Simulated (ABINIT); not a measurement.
The system is SrC2.

```
Sr C
1.0
    -2.05715    2.05715    3.38300
     2.05715   -2.05715    3.38300
     2.05715    2.05715   -3.38300
Sr C
1 2
Direct
  0.00000 0.00000 0.00000
  0.58800 0.58800 0.00000
  0.41200 0.41200 0.00000
```

```yaml
Program: ABINIT 10.8.3 (patched build)
Task: single point
Functional: PBEsol
Potentials_or_basis: PseudoDojo NC SR PBEsol v0.4.1 standard
Cutoff: 1116 eV
k_mesh: 9 × 9 × 9
Occupations: fermi-dirac, width 0.05 eV
Spin: no spin polarisation
```

On this cell: pressure 5.2 GPa; largest force 6.851 eV/Å; band gap on the k mesh 1.84 eV, indirect (least direct gap 2.61 eV).

The same run follows on a disturbed copy (atoms moved at random, drawn with an rms of 0.05 Å):

```
Sr C
1.0
    -2.05715    2.05715    3.38300
     2.05715   -2.05715    3.38300
     2.05715    2.05715   -3.38300
Sr C
1 2
Direct
  0.00045 0.99158 0.99842
  0.60007 0.59462 0.01643
  0.42656 0.42305 0.01858
```

Q: What changes?

A: The energy moves by +43.9 meV/atom; pressure 7.1 GPa; largest force 8.850 eV/Å; band gap on the k mesh 1.90 eV, indirect (least direct gap 2.66 eV).

Forces on the atoms (eV/Å):
```
Sr   0.101  0.064  0.120
C   -0.102 -0.034  8.730
C    0.001 -0.030 -8.849
```

Stress tensor (GPa, compression positive):
```
-2.26  0.07 -0.29
 0.07 -2.25 -0.03
-0.29 -0.03 25.89
```

Caveats: an odd mesh through Γ misses points on the zone boundary, where band edges often lie; forces of over 1 eV/Å show positions far from the minimum, so gaps and moduli don't describe the material at rest (some runs).

Of two timed runs behind this (PBEsol single point; inputs of 3 atoms), the shorter took 33 s of wall time and the longer 2.8 min, on 4 MPI ranks of Intel Xeon 6975P-C (Granite Rapids). Launch command: `mpirun --bind-to none -np 4 abinit run.abi > log 2>&1`. The hosts were shared, so the times are rough.
